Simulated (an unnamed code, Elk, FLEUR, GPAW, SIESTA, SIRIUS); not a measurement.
MgSe: programs and potentials compared

```xyz
2
Lattice="0.0000 2.7255 2.7255 2.7255 0.0000 2.7255 2.7255 2.7255 0.0000" Properties=species:S:1:pos:R:3 pbc="T T T"
Se    2.7255    2.7255    2.7255
Mg    0.0000    0.0000    0.0000
```

Alike in all runs: task band structure; functional PBEsol; k mesh 8 × 8 × 8; occupations fermi-dirac, width 0.05 eV; no spin polarisation; no spin-orbit coupling. Pressure is positive in compression and, in plane waves, holds the error of the finite cutoff, which the unnamed code's Pulay term estimates and takes out. Gaps are the smaller of the mesh's and the band path's.

```tsv
program and potentials	plane-wave cutoff (eV)	notes	band gap (eV)	pressure (GPa)
unnamed code, PAW datasets made for the crystal	160	4 valence electrons an atom on average	1.77	-0.06
SIRIUS, all-electron FP-LAPW, apw+lo standard	-	-	1.78	-
Elk, all-electron APW+lo	-	-	1.78	-
unnamed code, all-electron LAPW, scalar-relativistic	-	-	1.77	-0.05
FLEUR, all-electron, FLAPW	-	-	1.77	-
SIESTA, files PseudoDojo sr-pbesol-0.4.1-standard, DZP (energy shift 0.003 Ry; two zetas on semicore shells)	-	atomic basis; 13 valence electrons an atom on average	1.87	1.93
GPAW, PAW data sets generated for this functional	800	8 valence electrons an atom on average	?	?
```

Q: Estimate from the other rows what the run with GPAW, PAW data sets generated for this functional gave.

A: Band gap 1.78 eV; pressure 0.00 GPa. The other rows, which needn't bracket it: band gap 1.77 to 1.87; pressure -0.06 to 1.93.

Run times: PBEsol band structure in the unnamed code (2 runs), 2.1 to 5.1 s each on one thread. The times give a sense of scale. The hosts were shared, and the unnamed code was a development build.
